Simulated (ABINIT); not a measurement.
Input of an ABINIT 10.8.3 (patched build) run:

File run.abi:

```
# Pseudopotentials
pp_dirpath "./"
pseudos "15_P_5_1.8_1.9_pbe_n_v1.0.psp8, 13_Al_3_1.9_1.9_pbe_n_v1.0.psp8"

# Structure
acell 3.8544390642 3.8544390642 3.8544390642 Angstrom
rprim
     0.0000000000     0.7071067812     0.7071067812
     0.7071067812     0.0000000000     0.7071067812
     0.7071067812     0.7071067812     0.0000000000
ntypat 2
znucl 15 13
natom 2
typat 1 2
xred
     0.7500000000     0.7500000000     0.7500000000
     0.0000000000     0.0000000000     0.0000000000

# Plane-wave basis
ecut 14.0

# k points
kptopt 1
ngkpt 6 6 6
nshiftk 1
shiftk 0.0 0.0 0.0

# Exchange and correlation
ixc 11

# Bands and occupations
nband 6
occopt 1

# SCF cycle
nstep 100
tolvrs 1.0e-10
diemac 6.0

# Output
iomode 3
prtwf 0
prteig 0
prtebands 0
enunit 2
prtden 1
prtvha 1
prtvclmb 1
prtpot 1
prtelf 1
```

Potentials or basis: SPMS NC PBE v1.0.

Run with:

```sh
$ mpirun --bind-to none -np 8 abinit run.abi > log 2>&1
```

(1) What does it give for the band gap on the k mesh?

(2) What does it give for the pressure?

Results:

(1) 1.57 eV, indirect (least direct gap 3.33 eV).

(2) 2.5 GPa.

**The experiment to reproduce.**

From a printed reference work, data compilation, for a bulk crystal of AlP at 4.2 K: band gap 2.505 eV (indirect).

Against the measured gap of AlP, 2.505 eV (indirect; 4.2 K; a printed reference work, data compilation), the calculated 1.57 eV is off by -0.94 eV. The value is that of PBE on a finite k mesh, which can miss the band edges, without temperature or zero-point motion. Semilocal functionals fall short of measured gaps as a rule.

A run of the PBE single point behind this (2 atoms in its input) needed 0.96 s (wall time) on 8 MPI ranks of Arm Neoverse V2. The host was shared with other jobs, which can slow a run.
